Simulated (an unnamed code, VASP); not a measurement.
## Cross-check of GaAs between VASP and the unnamed code

One calculation is typed for both programs; each brings its own data sets. How far apart do they land? The cell is taken from a series of runs on this material, whose earlier steps may have relaxed, scaled, displaced or heated it; both programs get it as it stands.

Method: plane waves, with VASP 6.6.1 beside it; LDA, in the unnamed code.

## Step 1: The structure

Symmetry: Imm2, No. 44, orthorhombic system. Conventional cell: a = 3.961 Å, b = 4.121 Å, c = 5.500 Å, α = 90.00°, β = 90.00°, γ = 90.00°. Nearest to Ga lie 4 As at 2.43 to 2.46 Å. Nearest to As lie 4 Ga at 2.43 to 2.46 Å. Farther neighbours are not listed.

## Step 2: VASP: zone-centre phonons, LDA

Second derivatives magnify differences that forces hide, and they need a tight electronic threshold.

Lines of VASP's logs that name or quote its potential files are left out.

Contents of INCAR:

```
SYSTEM = GaAs
PREC = Accurate
ENCUT = 500
EDIFF = 1E-08
NELM = 120
ISMEAR = 0
SIGMA = 0.02
LREAL = .FALSE.
ALGO = Normal
GGA = PW92
NBANDS = 15
LORBIT = 11
LWAVE = .FALSE.
LCHARG = .FALSE.
ISIF = 2
IBRION = 8
LASPH = .TRUE.
GGA_COMPAT = .FALSE.
EFERMI = MIDGAP
KPAR = 2
```

Contents of POSCAR:

```
GaAs
1.0
    0.0565597492      2.8571940354      2.7501852072
    2.8571940354      0.0565597492      2.7501852072
    2.9137537846      2.9137537846      0.0000000000
Ga As
1 1
Direct
    0.9972579520      0.9972579520      0.0027420480
    0.7527420480      0.7527420480      0.7472579520
```

Contents of KPOINTS:

```
Automatic mesh
0
Gamma
20 20 20
0 0 0
```

Potentials, in the order of the species: Ga_d and As (LDA family, release 64).

Started as:

```bash
$ mpirun -np 2 vasp_std
```

Numbers of over 12 decimals in the logs are rounded to 6 here.

Output:

```text
[banner, memory and clock lines left out]
running    2 mpi-ranks, on    1 nodes
 distrk:  each k-point on    1 cores,    2 groups
 distr:  one band on    1 cores,    1 groups

 POSCAR found type information on POSCAR GaAs
 POSCAR found :  2 types and       2 ions
|                                                                             |
|               ----> ADVICE to this user running VASP <----                  |
|                                                                             |
|     You enforced a specific xc type in the INCAR file but a different       |
|     [... a line on the potential file left out ...]
|     I HOPE YOU KNOW WHAT YOU ARE DOING!                                     |
|                                                                             |

 LDA part: xc-table for (Slater(with rela. corr.)+PW92), standard interpolation
 POSCAR, INCAR and KPOINTS ok, starting setup
 FFT: planning ... GRIDC
 FFT: planning ... GRID_SOFT
 FFT: planning ... GRID
 WAVECAR not read
 entering main loop
       N       E                     dE             d eps       ncg     rms          rms(c)
DAV:   1     0.813433592680E+02    0.81343E+02   -0.88877E+03 35760   0.161E+03
DAV:   2    -0.330882812472E+01   -0.84652E+02   -0.80990E+02 39474   0.315E+02
DAV:   3    -0.974141739852E+01   -0.64326E+01   -0.64071E+01 43016   0.693E+01
DAV:   4    -0.984248207379E+01   -0.10106E+00   -0.10105E+00 41963   0.969E+00
DAV:   5    -0.984397908580E+01   -0.14970E-02   -0.14970E-02 45072   0.105E+00    0.300E+00
DAV:   6    -0.965851453658E+01    0.18546E+00   -0.23138E-01 54527   0.863E+00    0.175E+00
DAV:   7    -0.961770248746E+01    0.40812E-01   -0.65467E-02 50248   0.195E+00    0.523E-01
DAV:   8    -0.961449320235E+01    0.32093E-02   -0.89793E-03 44185   0.109E+00    0.104E-01
DAV:   9    -0.961446321370E+01    0.29989E-04   -0.71316E-04 43213   0.345E-01    0.425E-02
DAV:  10    -0.961446776155E+01   -0.45478E-05   -0.40816E-05 53977   0.654E-02    0.221E-02
DAV:  11    -0.961447240750E+01   -0.46459E-05   -0.68998E-06 41371   0.411E-02    0.241E-03
DAV:  12    -0.961447229828E+01    0.10922E-06   -0.58243E-07 50098   0.107E-02    0.190E-03
DAV:  13    -0.961447230032E+01   -0.20359E-08   -0.72079E-08 44185   0.234E-03
   1 F= -.96144723E+01 E0= -.96144723E+01  d E =-.534252E-26
 Linear response reoptimize wavefunctions to high precision
DAV:   1    -0.961447230072E+01   -0.39699E-09   -0.34968E-09 43121   0.479E-04
DAV:   2    -0.961447230073E+01   -0.14552E-10   -0.15898E-10 26485   0.994E-05
 Linear response DOF=           4
 Linear response progress:
  Degree of freedom:   1/  4
       N       E                     dE             d eps       ncg     rms          rms(c)
RMM:   1    -0.167279041715E+00   -0.16728E+00    0.97593E-02151993   0.847E+00
RMM:   2    -0.165449919049E+00    0.18291E-02   -0.24918E-02232948   0.139E+00    0.436E-02
RMM:   3    -0.165802226329E+00   -0.35231E-03   -0.35687E-03242483   0.418E-01    0.277E-02
RMM:   4    -0.165670226234E+00    0.13200E-03   -0.17123E-03258137   0.188E-01    0.102E-02
RMM:   5    -0.165664156712E+00    0.60695E-05   -0.46730E-05251578   0.433E-02    0.408E-03
RMM:   6    -0.165664853025E+00   -0.69631E-06   -0.53450E-06249892   0.156E-02    0.634E-04
RMM:   7    -0.165659981052E+00    0.48720E-05   -0.16902E-06247799   0.647E-03    0.323E-04
RMM:   8    -0.165660949663E+00   -0.96861E-06   -0.36031E-07251174   0.273E-03    0.926E-05
RMM:   9    -0.165661737801E+00   -0.78814E-06   -0.23474E-07249922   0.118E-03    0.321E-05
RMM:  10    -0.165661938630E+00   -0.20083E-06   -0.10341E-07255348   0.532E-04    0.138E-05
RMM:  11    -0.165661994516E+00   -0.55886E-07   -0.42108E-08249003   0.240E-04    0.512E-06
RMM:  12    -0.165661943047E+00    0.51469E-07   -0.26882E-08248932   0.117E-04    0.422E-06
RMM:  13    -0.165661987379E+00   -0.44332E-07   -0.15144E-08250492   0.604E-05    0.788E-07
RMM:  14    -0.165661986498E+00    0.88100E-09   -0.70856E-09243266   0.320E-05    0.763E-07
 first order change of Fermi-energy   0.18679E-06
 force on displaced ion       1 direction 1 :  -9.163   0.510  -0.000
 Linear response progress:
  Degree of freedom:   2/  4
       N       E                     dE             d eps       ncg     rms          rms(c)
RMM:   1    -0.166873296545E+00   -0.16687E+00    0.11874E-01 44222   0.856E+00
RMM:   2    -0.165343674967E+00    0.15296E-02   -0.25532E-02 66957   0.137E+00    0.440E-02
RMM:   3    -0.165592430502E+00   -0.24876E-03   -0.39081E-03 69796   0.434E-01    0.270E-02
RMM:   4    -0.165485730198E+00    0.10670E-03   -0.20384E-03 74401   0.200E-01    0.106E-02
RMM:   5    -0.165469357524E+00    0.16373E-04   -0.48570E-05 72855   0.441E-02    0.407E-03
RMM:   6    -0.165470517109E+00   -0.11596E-05   -0.52190E-06 72151   0.159E-02    0.731E-04
RMM:   7    -0.165465158365E+00    0.53587E-05   -0.12846E-06 71620   0.661E-03    0.322E-04
RMM:   8    -0.165465306179E+00   -0.14781E-06   -0.29459E-07 71954   0.288E-03    0.140E-04
RMM:   9    -0.165466308488E+00   -0.10023E-05   -0.10728E-07 72485   0.123E-03    0.303E-05
RMM:  10    -0.165466629147E+00   -0.32066E-06   -0.36740E-08 73499   0.548E-04    0.130E-05
RMM:  11    -0.165466778099E+00   -0.14895E-06   -0.23189E-08 72330   0.252E-04    0.710E-06
RMM:  12    -0.165466678292E+00    0.99807E-07   -0.96142E-09 72205   0.124E-04    0.418E-06
RMM:  13    -0.165466696536E+00   -0.18244E-07   -0.41158E-09 72876   0.617E-05    0.332E-06
RMM:  14    -0.165466742936E+00   -0.46400E-07   -0.18732E-09 69345   0.364E-05    0.810E-07
RMM:  15    -0.165466733026E+00    0.99103E-08   -0.95212E-10 68140   0.212E-05    0.415E-07
 first order change of Fermi-energy   0.10644E+00
 force on displaced ion       1 direction 3 :   0.000   0.000  -9.141
 Linear response progress:
  Degree of freedom:   3/  4
       N       E                     dE             d eps       ncg     rms          rms(c)
RMM:   1    -0.453265547023E-01   -0.45327E-01    0.61266E-02275754   0.151E+00
RMM:   2    -0.445036832911E-01    0.82287E-03   -0.42551E-03214830   0.407E-01    0.824E-02
RMM:   3    -0.444645893710E-01    0.39094E-04   -0.37019E-04243035   0.129E-01    0.453E-02
RMM:   4    -0.446229042779E-01   -0.15831E-03   -0.61672E-05238882   0.567E-02    0.409E-03
RMM:   5    -0.446247842966E-01   -0.18800E-05   -0.53391E-06250374   0.172E-02    0.232E-03
RMM:   6    -0.446125834455E-01    0.12201E-04   -0.84462E-07237454   0.533E-03    0.656E-04
RMM:   7    -0.446127201395E-01   -0.13669E-06   -0.11076E-07248854   0.195E-03    0.321E-04
RMM:   8    -0.446113393233E-01    0.13808E-05   -0.16613E-08241617   0.751E-04    0.418E-05
RMM:   9    -0.446112622927E-01    0.77031E-07   -0.33856E-09254380   0.262E-04    0.160E-05
RMM:  10    -0.446111873765E-01    0.74916E-07   -0.42155E-10242967   0.994E-05    0.510E-06
RMM:  11    -0.446111813699E-01    0.60066E-08   -0.51441E-10243568   0.394E-05    0.166E-06
 first order change of Fermi-energy   0.66027E-04
 force on displaced ion       2 direction 1 :  -9.164   0.488  -0.000
 Linear response progress:
  Degree of freedom:   4/  4
       N       E                     dE             d eps       ncg     rms          rms(c)
RMM:   1    -0.451010671992E-01   -0.45101E-01    0.59995E-02 77758   0.149E+00
RMM:   2    -0.444009958333E-01    0.70007E-03   -0.43354E-03 62485   0.393E-01    0.795E-02
RMM:   3    -0.443235495676E-01    0.77446E-04   -0.39902E-04 70806   0.127E-01    0.438E-02
RMM:   4    -0.444608411894E-01   -0.13729E-03   -0.58628E-05 69569   0.550E-02    0.399E-03
RMM:   5    -0.444651569802E-01   -0.43158E-05   -0.52771E-06 72540   0.169E-02    0.223E-03
RMM:   6    -0.444552169400E-01    0.99400E-05   -0.78189E-07 69877   0.518E-03    0.696E-04
RMM:   7    -0.444540642113E-01    0.11527E-05   -0.95402E-08 69297   0.193E-03    0.268E-04
RMM:   8    -0.444531846663E-01    0.87954E-06   -0.18617E-08 69665   0.776E-04    0.556E-05
RMM:   9    -0.444530071123E-01    0.17755E-06   -0.14305E-09 71734   0.283E-04    0.171E-05
RMM:  10    -0.444529213892E-01    0.85723E-07    0.62284E-10 69417   0.107E-04    0.454E-06
RMM:  11    -0.444529251370E-01   -0.37478E-08    0.52675E-11 70448   0.417E-05    0.174E-06
 first order change of Fermi-energy  -0.10560E+00
 force on displaced ion       2 direction 3 :  -0.000  -0.000  -9.144
 Linear response finished
```

OUTCAR, selected parts (step 2):

```text
ion  position               nearest neighbor table
   1  0.997  0.997  0.003-   2 2.43   2 2.43   2 2.46   2 2.46
   2  0.753  0.753  0.747-   1 2.43   1 2.43   1 2.46   1 2.46

  LATTYP: Found a body centered orthorhombic cell.
 ALAT       =     3.9606949908
 B/A-ratio  =     1.0403906711
 C/A-ratio  =     1.3887387005

 Subroutine GETGRP returns: Found  4 space group operations
 (whereof  4 operations were pure point group operations)

The static configuration has the point symmetry C_2v.

 Found   1166 irreducible k-points:

   k-points           NKPTS =   1166   k-points in BZ     NKDIM =   1166   number of bands    NBANDS=     15

   dimension x,y,z NGX =    30 NGY =   30 NGZ =   30
   dimension x,y,z NGXF=    60 NGYF=   60 NGZF=   60

   ENCUT  =  500.0 eV  36.75 Ry    6.06 a.u.   7.23  7.23  7.51*2*pi/ulx,y,z

   NELECT =      18.0000    total number of electrons

 k-points in reciprocal lattice and weights: Automatic mesh
   0.00000000  0.00000000  0.00000000       0.000
   0.05000000  0.00000000  0.00000000       0.001
   0.10000000 -0.00000000  0.00000000       0.001
   0.15000000  0.00000000  0.00000000       0.001
   0.20000000 -0.00000000  0.00000000       0.001
   0.25000000  0.00000000  0.00000000       0.001
   0.30000000  0.00000000  0.00000000       0.001
   0.35000000 -0.00000000  0.00000000       0.001
   0.40000000  0.00000000  0.00000000       0.001
[...]
0.25000000  0.25000000  0.50000000       0.000
  -0.25000000  0.25000000  0.50000000       0.000

 average (electrostatic) potential at core
       1 -67.4767       2 -53.7369

  Total       -0.5306902     -0.5306902      0.0687925     -0.6051684      0.0000000      0.0000000
  in kB      -18.9430756    -18.9430756      2.4555585    -21.6015869      0.0000000      0.0000000
  external PRESSURE =     -11.8101976 kB  Pullay stress =       0.0000000 kB

  energy-cutoff  :      500.00
  volume of cell :       44.88
      direct lattice vectors                 reciprocal lattice vectors
     0.056559749  2.857194035  2.750185207    -0.178530986  0.178530986  0.181805938
     2.857194035  0.056559749  2.750185207     0.178530986 -0.178530986  0.181805938
     2.913753785  2.913753785  0.000000000     0.171599949  0.171599949 -0.181805938

 POSITION                                       TOTAL-FORCE (eV/Angst)
 -----------------------------------------------------------------------------------
      2.91375      2.91375      5.48529         0.000000      0.000000     -0.004146
      4.37063      4.37063      4.14036         0.000000      0.000000      0.004146
 -----------------------------------------------------------------------------------
    total drift:                                0.000001      0.000001      0.000043

 Eigenvectors and eigenvalues of the dynamical matrix
 ----------------------------------------------------

   1 f  =    8.086820 THz    50.810987 2PiTHz  269.747273 cm-1    33.444384 meV
             X         Y         Z           dx          dy          dz
      2.913754  2.913754  5.485288    -0.509171    0.509171    0.000000
      4.370631  4.370631  4.140360     0.490658   -0.490658   -0.000000

   2 f  =    7.865798 THz    49.422267 2PiTHz  262.374783 cm-1    32.530312 meV
             X         Y         Z           dx          dy          dz
      2.913754  2.913754  5.485288     0.000000    0.000000    0.719646
      4.370631  4.370631  4.140360    -0.000000   -0.000000   -0.694341

   3 f  =    7.657230 THz    48.111793 2PiTHz  255.417691 cm-1    31.667743 meV
             X         Y         Z           dx          dy          dz
      2.913754  2.913754  5.485288     0.508585    0.508585   -0.000000
      4.370631  4.370631  4.140360    -0.491265   -0.491265    0.000000

   4 f/i=    0.000640 THz     0.004019 2PiTHz    0.021339 cm-1     0.002646 meV
             X         Y         Z           dx          dy          dz
      2.913754  2.913754  5.485288    -0.000000    0.000000   -0.694341
      4.370631  4.370631  4.140360    -0.000000    0.000000   -0.719646

   5 f/i=    0.004357 THz     0.027375 2PiTHz    0.145329 cm-1     0.018018 meV
             X         Y         Z           dx          dy          dz
      2.913754  2.913754  5.485288     0.490658   -0.490658   -0.000000
      4.370631  4.370631  4.140360     0.509171   -0.509171   -0.000000

   6 f/i=    0.005016 THz     0.031515 2PiTHz    0.167309 cm-1     0.020744 meV
             X         Y         Z           dx          dy          dz
      2.913754  2.913754  5.485288     0.491265    0.491265    0.000000
      4.370631  4.370631  4.140360     0.508585    0.508585    0.000000

 ELASTIC MODULI CONTR FROM IONIC RELAXATION (kBar)
 Direction    XX          YY          ZZ          XY          YZ          ZX
 --------------------------------------------------------------------------------
 XX          -2.1294     -2.1294     -3.5303     19.6450      0.0000     -0.0000
 YY          -2.1294     -2.1294     -3.5303     19.6450     -0.0000      0.0000
 ZZ          -3.5303     -3.5303     -5.8530     32.5700     -0.0000     -0.0000
 XY          19.6450     19.6450     32.5700   -181.2417     -0.0000     -0.0000
 YZ           0.0000     -0.0000     -0.0000     -0.0000   -178.3508     43.7114
 ZX          -0.0000      0.0000     -0.0000     -0.0000     43.7114   -162.9457
 --------------------------------------------------------------------------------
```

The gap is read on the k-mesh alone, so it is an upper bound where the band edges lie off the mesh. Energies printed during the response cycles are not total energies of the cell.

[end of part 1 of 2]

[Lines on the potential files, build, host, timing and source positions are cut from VASP's logs without a mark.]

[Logs are printed without paths, hosts, clocks, repeated set-up lines and the standing remarks that a program may print on its own settings, such as how far it seeks lower states.]

[Hosts, paths, dates, database ids (printed as entryN), source tags and the programs' standing remarks are cut or masked in the printed files.]

[VASP runs that did not converge can be left out without a line of their own.]
